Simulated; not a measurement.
# LaN (P4/nmm): reference runs

How does LaN come out in PBE? The cell is run as given and disturbed.

Everything below comes from runs of the program. Logs are shortened: lines on timing, memory, paths and dates and some standing lists are left out, and cuts for length are marked.

## Step 1: The crystal as given

Symmetry: P4/nmm, No. 129, tetragonal system. Conventional cell: a = 4.458 Å, b = 4.458 Å, c = 3.756 Å, α = 90.00°, β = 90.00°, γ = 90.00°. Around La (site symmetry 4mm) lie 4 N at 2.44 Å. N (site symmetry -4m2) is surrounded by 4 La at 2.44 Å.

The cell comes from a database or a generator and needn't be the stable form of this composition.

## Step 2: Single point, PBE

File input.yaml:

```yaml
crystal:
  lattice:
    - [4.458485, 0.0, 0.0]
    - [0.0, 4.458485, 0.0]
    - [0.0, 0.0, 3.756109]
  atoms:
    - { symbol: La, position: [0.0, 0.5, 0.73851] }
    - { symbol: La, position: [0.5, 0.0, 0.26149] }
    - { symbol: "N", position: [0.0, 0.0, 0.0] }
    - { symbol: "N", position: [0.5, 0.5, 0.0] }
kpoints:
  mp_grid: { grid: [6, 6, 7] }
scf:
  occupations: { method: fermi_dirac, width: 0.05 }
hamiltonian:
  xc: pbe
  pseudopotentials: { kind: all_electron, lapw: { basis_error: 0.001 } }
output:
  forces: true
  stress: true
  eigenvalues: true
  populations: true
```

Potentials or basis: all-electron LAPW, scalar-relativistic.

Command:

```
$ dft run input.yaml --threads 4 --pin off --max-ram 12288MiB --backend cpu --events-out ev --progress --plain --runs-dir out
```

Output:

```text
Warning: RAYON_NUM_THREADS=4 ignored (pool sized by the plan → 4); use --threads N
La: projections on atomic orbitals take those of the free atom 1s2 2s2 2p6 3s2 3p6 3d10 4s2 4p6 4d10 4f0 5s2 5p6 5d1 6s2, of charge +0.00 (hamiltonian.pseudopotentials.projection_atoms)
N: projections on atomic orbitals take those of the free atom 1s2 2s2 2p3, of charge +0.00 (hamiltonian.pseudopotentials.projection_atoms)
LAPW: plane waves up to 8.151 Å⁻¹, error target 1.0e-3 eV per atom; small_component_spin mean_spin; N in spheres of 1.112 Å, 7 of its electrons in bands, Dirac shells []; La in spheres of 1.324 Å, 29 of its electrons in bands, Dirac shells [] (how accurate: hamiltonian.pseudopotentials.lapw.basis_error, Limitations)
Engine: dft, x86_64-unknown-linux-gnu
Pseudopotentials: kind: all_electron
Pseudopotential: La, LAPW, valence charge 29, lapw/all_electron/scalar/gaussian/La, Koelling and Harmon's equation, gaussian nucleus
Pseudopotential: N, LAPW, valence charge 7, lapw/all_electron/scalar/gaussian/N, Koelling and Harmon's equation, gaussian nucleus
Functional definition: PBE
  parameter kappa = 0.804
  parameter beta = 0.06672455060314922
  exchange = pbe_x(kappa = kappa, mu = beta*pi^2/3)
  correlation = pbe_c(beta = beta)
Crystal: 4 atoms, lattice volume = 74.664 Å³
Basis set: ecut = 253.1472815461453 eV, 693 PW (Γ), exchange–correlation at level 2
Bands: 44, of which v1, the nominal top of the filled ones, is band 36 counted from 1 (35 counted from 0)
Symmetry: 16 space group operations
Space group: P4/nmm (ITA 129), of the structure as read, at distance tolerance 4.2e-5 Å
k-points: 40 of 252
Non-local potential: La, projectors of the file, none
Non-local potential: N, projectors of the file, none
Initial density: superposition of atomic densities (chi_scale 0.1, normalization cell, long waves kept (reshape's long-wave potential 0.00 eV rms))
Initial wavefunctions: plane waves of lowest kinetic energy (no species holds an atomic orbital)
Functional: x = pbe(κ = 0.804, μ = 0.2195149727645171), c = pbe(β = 0.06672455060314922)
iter 1 solved again at ethr=2.06e-2 eV; its pass at ethr=1.00e-1 eV (dr2=1.48e1 eV) is discarded
SCF iter   1: F=—  HF=-465207.014952 eV  |F-HF|=—  |Δ(HF+E_count)|=         —  Δρ=1.03e-1  dr2=1.48e1  ethr=2.06e-2  ⟨swp⟩=2.0  Hψ=11509  notcnv=0
preconditioner: auto → Resta (q_TF=auto, 2.712 Å⁻¹)  ε∞=3.9  [insulator: Δε(μ)=4.235 eV  Ē_g=13.288 eV  σ=0.050 eV  W_gap=1.00  n_scr=26 (ndim 8)  ℏωp=22.7 eV  f_vac=0.000  D(μ)=0.00/eV (n_scr^D=0)  ε∞_Penn≈3.9]
SCF iter   2: F=—  HF=-465203.089732 eV  |F-HF|=—  |Δ(HF+E_count)|=    3.93e0  Δρ=4.22e-2  dr2=1.56e0  ethr=2.06e-2  ⟨swp⟩=3.2  Hψ=5675  notcnv=0
SCF iter   3: F=—  HF=-465201.562291 eV  |F-HF|=—  |Δ(HF+E_count)|=    1.53e0  Δρ=2.76e-2  dr2=1.23e0  ethr=2.17e-3  ⟨swp⟩=3.8  Hψ=6572  notcnv=0
iter 4 solved again at ethr=6.19e-5 eV; its pass at ethr=1.71e-3 eV (dr2=4.46e-2 eV) is discarded
SCF iter   4: F=—  HF=-465201.415991 eV  |F-HF|=—  |Δ(HF+E_count)|=         —  Δρ=6.92e-3  dr2=4.46e-2  ethr=6.19e-5  ⟨swp⟩=2.0  Hψ=9780  notcnv=0
the basis was enlarged: its passes take 1.1 MiB over the memory plan, 4 of 4 planned eigensolver slots
SCF iter   5: F=—  HF=-465201.384508 eV  |F-HF|=—  |Δ(HF+E_count)|=   3.15e-2  Δρ=7.45e-3  dr2=7.32e-2  ethr=6.19e-5  ⟨swp⟩=3.0  Hψ=6304  notcnv=0
SCF iter   6: F=—  HF=-465201.359428 eV  |F-HF|=—  |Δ(HF+E_count)|=   2.51e-2  Δρ=1.10e-3  dr2=1.83e-3  ethr=6.19e-5  ⟨swp⟩=3.0  Hψ=6262  notcnv=0
SCF iter   7: F=—  HF=-465201.359463 eV  |F-HF|=—  |Δ(HF+E_count)|=   3.50e-5  Δρ=5.36e-4  dr2=3.99e-4  ethr=2.54e-6  ⟨swp⟩=2.0  Hψ=5560  notcnv=0
SCF iter   8: F=—  HF=-465201.359441 eV  |F-HF|=—  |Δ(HF+E_count)|=   2.19e-5  Δρ=1.12e-4  dr2=1.69e-5  ethr=5.54e-7  ⟨swp⟩=3.0  Hψ=5797  notcnv=0
SCF iter   9: F=—  HF=-465201.359447 eV  |F-HF|=—  |Δ(HF+E_count)|=   5.75e-6  Δρ=8.47e-5  dr2=1.17e-5  ethr=2.35e-8  ⟨swp⟩=2.0  Hψ=5560  notcnv=0
SCF iter  10: F=—  HF=-465201.359444 eV  |F-HF|=—  |Δ(HF+E_count)|=   3.07e-6  Δρ=1.28e-5  dr2=2.57e-7  ethr=1.63e-8  ⟨swp⟩=3.0  Hψ=5658  notcnv=0
SCF iter  11: F=-465201.359444 eV  HF=-465201.359444 eV  |F-HF|=1.63e-9  |Δ(HF+E_count)|=   6.97e-8  Δρ=2.05e-6  dr2=2.90e-9  ethr=3.58e-10  ⟨swp⟩=3.0  Hψ=5793  notcnv=0
SCF 1 converged in 11 iterations: F = -465201.359444 eV  dr2 = 2.90e-9
SCF converged after 11 iterations
Free energy (F): -465201.359444 eV
Harris-Foulkes:  -465201.359444 eV  (|F-HF|=1.63e-9)
Internal energy: -465201.359444 eV  (E = F + TS)
E sigma→0 (E₀):  -465201.359444 eV
Fermi energy:    15.674054 eV
--- Per-component energies (eV) ---
  E_band       = -6031.062678
  E_kinetic    = 496633.017785
  E_xc         = -11478.753595
  E_electrostatic = -950355.623633  (all electrons and nuclei)
  E_smearing   = -0.000000  (= −TS)
  E_closure    = 0.000000  (closes the sum)
  E_atoms      = -465170.197871  (free atoms, spherical and without spin; not in F)
  Σ components = -465201.359444   (vs F -465201.359444, Δ=0.00e0)
  Basis errors (estimates in eV, not in F): energy 5.6e-4 per atom: plane waves 5.0e-4 (2.8e-4 summed), levels above the bands 5.2e-25, relativity 2.7e-8, radial functions 5.1e-5, core shells 4.4e-10; eigenvalues (radial functions only) 3.1e-6; not estimated: angular momenta, meshes, grids; target (lapw.basis_error) 1.0e-3; muffin-tin radii N 1.112 Å, La 1.324 Å
--- Forces (eV/Å), atoms counted from 1 ---
  atom   1  La    -0.00000000     0.00000000     0.01967542
  atom   2  La     0.00000000     0.00000000    -0.01967542
  atom   3  N     -0.00000000     0.00000000     0.00000000
  atom   4  N      0.00000000     0.00000000    -0.00000000
  max |Σ_I F_I| component: 0.00e0 eV/Å
--- Stress (GPa, compression-positive) ---
       -0.088531       0.000000       0.000000
        0.000000      -0.088531       0.000000
        0.000000       0.000000       0.139678
  P = ⅓ Tr σ = -0.0125 GPa (-0.125 kbar)
--- Band table (eV; the first three rows and the last of 40) ---
  k-point 0: bands = ["-360.1068", "-360.1068", "-242.7619", "-242.7619", "-176.4013", "-176.4013", "-176.3319", "-176.3319", "-176.3319", "-176.3319", "-80.4037", "-80.4037", "-80.3782", "-80.3782", "-80.3781", "-80.3781", "-80.3457", "-80.3455", "-80.3194", "-80.3193", "-16.5055", "-16.1053", "-0.8070", "-0.8070", "-0.6977", "0.3844", "0.3844", "0.4585", "2.5356", "3.3297", "11.9489", "13.6243", "13.6243", "13.6943", "14.5374", "14.5374", "16.4979", "16.5809", "17.3543", "18.1091", "18.1167", "18.1167", "18.2579", "18.2778"]
  k-point 1: bands = ["-360.1068", "-360.1068", "-242.7619", "-242.7619", "-176.4013", "-176.4013", "-176.3319", "-176.3319", "-176.3319", "-176.3319", "-80.4037", "-80.4036", "-80.3782", "-80.3782", "-80.3781", "-80.3781", "-80.3456", "-80.3455", "-80.3194", "-80.3193", "-16.4739", "-16.1120", "-0.8401", "-0.7373", "-0.7373", "0.2275", "0.3416", "0.3416", "2.5715", "3.4924", "12.0574", "13.2493", "13.4157", "13.4157", "14.3807", "14.3807", "16.6178", "16.8214", "17.7247", "18.0987", "18.1920", "18.1920", "18.2108", "18.3715"]
  k-point 2: bands = ["-360.1068", "-360.1068", "-242.7619", "-242.7619", "-176.4013", "-176.4013", "-176.3319", "-176.3319", "-176.3319", "-176.3319", "-80.4036", "-80.4036", "-80.3782", "-80.3782", "-80.3781", "-80.3781", "-80.3456", "-80.3455", "-80.3194", "-80.3193", "-16.3911", "-16.1384", "-1.1347", "-0.5456", "-0.5456", "-0.2296", "0.2099", "0.2099", "2.6548", "3.8001", "12.1077", "12.4832", "13.0651", "13.0651", "13.9590", "13.9590", "16.9431", "17.4071", "18.0655", "18.2176", "18.3866", "18.3866", "18.4073", "18.5546"]
  k-point 39: bands = ["-360.1068", "-360.1068", "-242.7619", "-242.7619", "-176.4013", "-176.4013", "-176.3319", "-176.3319", "-176.3319", "-176.3319", "-80.4036", "-80.4036", "-80.3782", "-80.3782", "-80.3781", "-80.3781", "-80.3456", "-80.3456", "-80.3193", "-80.3193", "-16.2091", "-16.2091", "-1.4213", "-1.4213", "-0.6833", "-0.6833", "-0.2879", "-0.2879", "4.9434", "4.9434", "13.1072", "13.1072", "13.5704", "13.5704", "13.6563", "13.6563", "17.6251", "17.6251", "17.6444", "17.6444", "18.3275", "18.3275", "18.3439", "18.3439"]
--- Löwdin populations: 4 sites ---
  site symbol       q [e]
     0     La     56.3899
     1     La     56.3899
     2      N      7.5792
     3      N      7.5792
  spilling = 0.000484 (of n_electrons = 128.000000)
```

Run time: 12 s. Hardware: 4 threads of AMD EPYC 7R43 (Zen 3), shared host; peak memory 0.48 GiB.

Results:

```
Free energy            : -465201.3594 eV
Pressure               : 0.0 GPa
Largest force          : 0.020 eV/Å
Band gap on the k mesh : 1.69 eV, indirect (least direct gap 1.96 eV)
Loewdin charges        : La +0.61; N -0.58 e
```

Forces on the atoms (eV/Å):
```
La   0.000  0.000  0.020
La   0.000  0.000 -0.020
N    0.000  0.000  0.000
N    0.000  0.000  0.000
```

Caveat: spin-orbit coupling is left out, which moves the levels of the heavy elements; an odd mesh through Γ misses points on the zone boundary, where band edges often lie.

## Step 3: Equation of state, PBE

Potentials or basis: all-electron LAPW, scalar-relativistic.

No new run: the results of the series are fitted here.

Results:

| Quantity | Value |
| --- | --- |
| Equilibrium volume | 18.66 Å³/atom |
| Bulk modulus at fixed shape and positions | 108 GPa |
| Pressure derivative of the bulk modulus | 4.1 |

Energy against volume, from the lowest point:
```tsv
volume (Å³/atom)	energy (meV/atom)
17.546	25.11
17.919	10.74
18.293	2.57
18.666	0.00
19.039	2.48
19.413	9.53
19.786	20.71
```

Caveat: the cell was scaled at fixed shape and fractional positions, which overstates the stiffness of a crystal with free parameters, most of all of layers and chains.

## Step 4: Single point, PBE (atoms moved at random, drawn with an rms of 0.05 Å)

input.yaml, as its differences from that of step 2:

```diff
@@ -6,6 +6,6 @@
   atoms:
-    - { symbol: La, position: [0.0, 0.5, 0.73851] }
-    - { symbol: La, position: [0.5, 0.0, 0.26149] }
-    - { symbol: "N", position: [0.0, 0.0, 0.0] }
-    - { symbol: "N", position: [0.5, 0.5, 0.0] }
+    - { symbol: La, position: [-0.002479, 0.513559, 0.730339] }
+    - { symbol: La, position: [0.491122, 0.001071, 0.261972] }
+    - { symbol: "N", position: [0.002321, 0.007342, 0.008862] }
+    - { symbol: "N", position: [0.494528, 0.488474, 0.015379] }
 kpoints:
```

Potentials or basis: all-electron LAPW, scalar-relativistic.

Command:

```
$ dft run input.yaml --threads 4 --pin off --max-ram 12288MiB --backend cpu --events-out ev --progress --plain --runs-dir out
```

Output:

```text
Warning: RAYON_NUM_THREADS=4 ignored (pool sized by the plan → 4); use --threads N
La: projections on atomic orbitals take those of the free atom 1s2 2s2 2p6 3s2 3p6 3d10 4s2 4p6 4d10 4f0 5s2 5p6 5d1 6s2, of charge +0.00 (hamiltonian.pseudopotentials.projection_atoms)
N: projections on atomic orbitals take those of the free atom 1s2 2s2 2p3, of charge +0.00 (hamiltonian.pseudopotentials.projection_atoms)
LAPW: plane waves up to 8.461 Å⁻¹, error target 1.0e-3 eV per atom; small_component_spin mean_spin; N in spheres of 1.072 Å, 7 of its electrons in bands, Dirac shells []; La in spheres of 1.291 Å, 29 of its electrons in bands, Dirac shells [] (how accurate: hamiltonian.pseudopotentials.lapw.basis_error, Limitations)
[... 9 set-up lines as earlier in the session ...]
Crystal: 4 atoms, lattice volume = 74.664 Å³
Basis set: ecut = 272.7337146988477 eV, 755 PW (Γ), exchange–correlation at level 2
Bands: 44, of which v1, the nominal top of the filled ones, is band 36 counted from 1 (35 counted from 0)
Symmetry: 1 space group operations
Space group: P1 (ITA 1), of the structure as read, at distance tolerance 4.2e-5 Å
k-points: 128 of 252 (time reversal used)
[... 4 set-up lines as earlier in the session ...]
[... 19 lines left out ...]
Free energy (F): -465201.297812 eV
Harris-Foulkes:  -465201.297812 eV  (|F-HF|=9.31e-10)
Internal energy: -465201.297812 eV  (E = F + TS)
E sigma→0 (E₀):  -465201.297812 eV
Fermi energy:    15.671864 eV
--- Per-component energies (eV) ---
  E_band       = -6032.122064
  E_kinetic    = 496632.173182
  E_xc         = -11478.589909
  E_electrostatic = -950354.881085  (all electrons and nuclei)
  E_smearing   = -0.000000  (= −TS)
  E_closure    = 0.000000  (closes the sum)
  E_atoms      = -465170.197871  (free atoms, spherical and without spin; not in F)
  Σ components = -465201.297812   (vs F -465201.297812, Δ=0.00e0)
  Basis errors (estimates in eV, not in F): energy 5.6e-4 per atom: plane waves 5.1e-4 (2.9e-4 summed), levels above the bands 1.3e-24, relativity 2.9e-8, radial functions 5.0e-5, core shells 6.4e-10; eigenvalues (radial functions only) 2.7e-6; not estimated: angular momenta, meshes, grids; target (lapw.basis_error) 1.0e-3; muffin-tin radii N 1.072 Å, La 1.291 Å
--- Forces (eV/Å), atoms counted from 1 ---
  atom   1  La    -0.07561367    -0.46961768     0.51048015
  atom   2  La     0.21940715     0.18888680     0.15298931
  atom   3  N     -0.21424770    -0.27453044    -0.30466367
  atom   4  N      0.07045561     0.55525856    -0.35879132
  max |Σ_I F_I| component: 1.45e-5 eV/Å
--- Stress (GPa, compression-positive) ---
       -0.712013       0.124531       0.479793
        0.124531      -0.156365       0.535905
        0.479793       0.535905      -0.847916
  P = ⅓ Tr σ = -0.5721 GPa (-5.721 kbar)
--- Band table (eV; the first three rows and the last of 128) ---
  k-point 0: bands = ["-360.1145", "-360.1110", "-242.9609", "-242.6143", "-176.5934", "-176.5345", "-176.5304", "-176.2588", "-176.1855", "-176.1815", "-80.5957", "-80.5725", "-80.5698", "-80.5442", "-80.5196", "-80.2619", "-80.2372", "-80.2345", "-80.1996", "-80.1718", "-16.5640", "-16.0911", "-0.8572", "-0.8382", "-0.6864", "0.3605", "0.3728", "0.4477", "2.5931", "3.3358", "11.9760", "13.5814", "13.5959", "13.7294", "14.5412", "14.5841", "16.5125", "16.6425", "17.2867", "17.9249", "18.0486", "18.0733", "18.2011", "18.2151"]
  k-point 1: bands = ["-360.1145", "-360.1110", "-242.9609", "-242.6143", "-176.5934", "-176.5345", "-176.5304", "-176.2588", "-176.1855", "-176.1815", "-80.5957", "-80.5725", "-80.5698", "-80.5442", "-80.5196", "-80.2619", "-80.2372", "-80.2345", "-80.1996", "-80.1718", "-16.5356", "-16.0947", "-0.8802", "-0.7723", "-0.7369", "0.2123", "0.3253", "0.3319", "2.6291", "3.5016", "12.0802", "13.2273", "13.3738", "13.4320", "14.3881", "14.4247", "16.6172", "16.8461", "17.6587", "18.0264", "18.1294", "18.1424", "18.1757", "18.3245"]
  k-point 2: bands = ["-360.1145", "-360.1110", "-242.9609", "-242.6143", "-176.5934", "-176.5345", "-176.5304", "-176.2588", "-176.1855", "-176.1815", "-80.5957", "-80.5725", "-80.5698", "-80.5442", "-80.5196", "-80.2618", "-80.2372", "-80.2345", "-80.1996", "-80.1718", "-16.4653", "-16.1086", "-1.1597", "-0.5881", "-0.5676", "-0.2322", "0.1936", "0.2032", "2.7125", "3.8159", "12.1178", "12.4660", "13.0164", "13.0628", "13.9728", "14.0018", "16.9160", "17.3824", "18.0338", "18.1372", "18.3191", "18.3322", "18.3901", "18.4931"]
  k-point 127: bands = ["-360.1145", "-360.1110", "-242.9609", "-242.6143", "-176.5934", "-176.5345", "-176.5304", "-176.2588", "-176.1855", "-176.1815", "-80.5956", "-80.5725", "-80.5698", "-80.5442", "-80.5196", "-80.2618", "-80.2372", "-80.2345", "-80.1996", "-80.1718", "-16.3591", "-16.1046", "-1.3987", "-1.3825", "-0.7853", "-0.6148", "-0.3408", "-0.3297", "4.9088", "4.9183", "13.0509", "13.1690", "13.4751", "13.6865", "13.7184", "13.7888", "17.3895", "17.6155", "17.7332", "17.7560", "18.1885", "18.2866", "18.2915", "18.4056"]
--- Löwdin populations: 4 sites ---
  site symbol       q [e]
     0     La     56.3522
     1     La     56.4259
     2      N      7.5796
     3      N      7.5800
  spilling = 0.000487 (of n_electrons = 128.000000)
```

populations.tsv:

```text
# site	symbol	l	j	q
# orbitals = lowdin
# n_electrons = 128.000000
# spilling = 0.000487
# projection_atom_La: 1s2 2s2 2p6 3s2 3p6 3d10 4s2 4p6 4d10 4f0 5s2 5p6 5d1 6s2
# projection_atom_N: 1s2 2s2 2p3
0	La	0_1S	-	1.999999
0	La	0_2S	-	1.999960
0	La	0_3S	-	1.999445
0	La	0_4S	-	1.993893
0	La	0_5S	-	1.910045
0	La	0_6S	-	0.359796
0	La	1_2P	-	6.000000
0	La	1_3P	-	5.999989
0	La	1_4P	-	5.999209
0	La	1_5P	-	5.878288
0	La	2_3D	-	10.000000
0	La	2_4D	-	9.999727
0	La	2_5D	-	1.934752
0	La	3_4F	-	0.277118
1	La	0_1S	-	1.999999
1	La	0_2S	-	1.999960
1	La	0_3S	-	1.999436
1	La	0_4S	-	1.993777
1	La	0_5S	-	1.907584
1	La	0_6S	-	0.362618
1	La	1_2P	-	6.000000
1	La	1_3P	-	5.999988
1	La	1_4P	-	5.999168
1	La	1_5P	-	5.864174
1	La	2_3D	-	10.000000
1	La	2_4D	-	9.999702
1	La	2_5D	-	2.003940
1	La	3_4F	-	0.295567
2	N	0_1S	-	1.996341
2	N	0_2S	-	1.559898
2	N	1_2P	-	4.023337
3	N	0_1S	-	1.996345
3	N	0_2S	-	1.560155
3	N	1_2P	-	4.023502
```

Wall time 76 s (4 threads of AMD EPYC 7R43 (Zen 3), shared host); peak memory 0.87 GiB.

What came out:

| Item | Value |
| --- | --- |
| Free energy | -465201.2978 eV |
| Pressure | -0.6 GPa |
| Largest force | 0.698 eV/Å |
| Band gap on the k mesh | 1.68 eV, indirect (least direct gap 1.93 eV) |
| Loewdin charges | La +0.65, +0.57; N -0.58 e |

Forces in eV/Å, atoms in the order of the input:
```
La  -0.076 -0.470  0.510
La   0.219  0.189  0.153
N   -0.214 -0.275 -0.305
N    0.070  0.555 -0.359
```

Stress tensor (GPa, compression positive):
```
-0.71  0.12  0.48
 0.12 -0.16  0.54
 0.48  0.54 -0.85
```

Caveat: spin-orbit coupling is left out, which moves the levels of the heavy elements; an odd mesh through Γ misses points on the zone boundary, where band edges often lie.

## Step 5: Overview

```tsv
task	cell	cutoff (eV)	gap on the mesh (eV)	pressure (GPa)	largest force (eV/Å)
single point	as given	253	1.69	0.0	0.02
equation of state	as given	-	-	-	-
single point	atoms moved at random, drawn with an rms of 0.05 Å	273	1.68	-0.6	0.70
```

Alike in all rows: level PBE; potentials or basis all-electron LAPW, scalar-relativistic; no spin polarisation; k mesh 6 × 6 × 7; smearing fermi-dirac 0.05 eV; basis error allowed 0.001 eV/atom.

Caveats: spin-orbit coupling is left out, which moves the levels of the heavy elements (some runs); an odd mesh through Γ misses points on the zone boundary, where band edges often lie (some runs); the cell was scaled at fixed shape and fractional positions, which overstates the stiffness of a crystal with free parameters, most of all of layers and chains (some runs).

Compare energies only between runs with the same functional and basis.
